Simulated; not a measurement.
# K2SnBr6: ¹¹⁹Sn Mössbauer parameters

Cell: a Materials Project structure (computed, not necessarily an observed phase).

Space group P4/mnc (No. 128); a = 7.3512, c = 11.1065 Å.

| site | Wyckoff | site symmetry | x | y | z |
| --- | --- | --- | --- | --- | --- |
| K | 4d | 2.22 | 0.0000 | 0.5000 | 0.7500 |
| Sn | 2a | 4/m.. | 0.0000 | 0.0000 | 0.0000 |
| Br7 | 4e | 4.. | 0.0000 | 0.0000 | 0.2378 |
| Br11 | 8h | m.. | 0.1925 | 0.7002 | 0.0000 |

One atom of each set is listed.

All values are calculated (DFT, r2SCAN, plane waves and PAW, scalar-relativistic, 500 eV cutoff, Γ-centred 4×4×3 k-points, Fermi–Dirac smearing 0.02 eV), not measured.

Isomer shifts (against SnO₂) follow from the electron density at the nucleus, δ = α(ρ − ρ₀), with α = 0.093 mm s⁻¹ a₀³ and ρ₀ = 183072.84 a₀⁻³ from a line fitted to 8 measured compounds at this level of theory (rms miss 0.14 mm/s). ΔE_Q = ½eQV_zz(1 + η²/3)^½ with Q = -0.132 b for the 23.9 keV state.

Task: Where do the absorption lines lie?

Result: Sn (2 atoms a cell): δ = 1.02, |ΔE_Q| = 0.16 mm/s, a doublet too narrow to resolve, seen as one line at 1.02 mm/s.

Without spin–orbit coupling (the program notes it for Sn) the gradients can shift by some per cent, and by up to a factor of two, as the program warns. With these PAW files V_zz is typically within 2 to 3 % of all-electron values, but misses above 10 % occur on Sn.

Timing: the run behind this (18 atoms in its input) took 87 s of wall time on one thread of Intel Xeon Platinum 8488C (Sapphire Rapids). Command: `dft run input.yaml --threads 1 --pin off --max-ram 2560MiB --backend cpu --events-out ev --progress --plain --runs-dir out`. The host was shared, and the program was a development build.
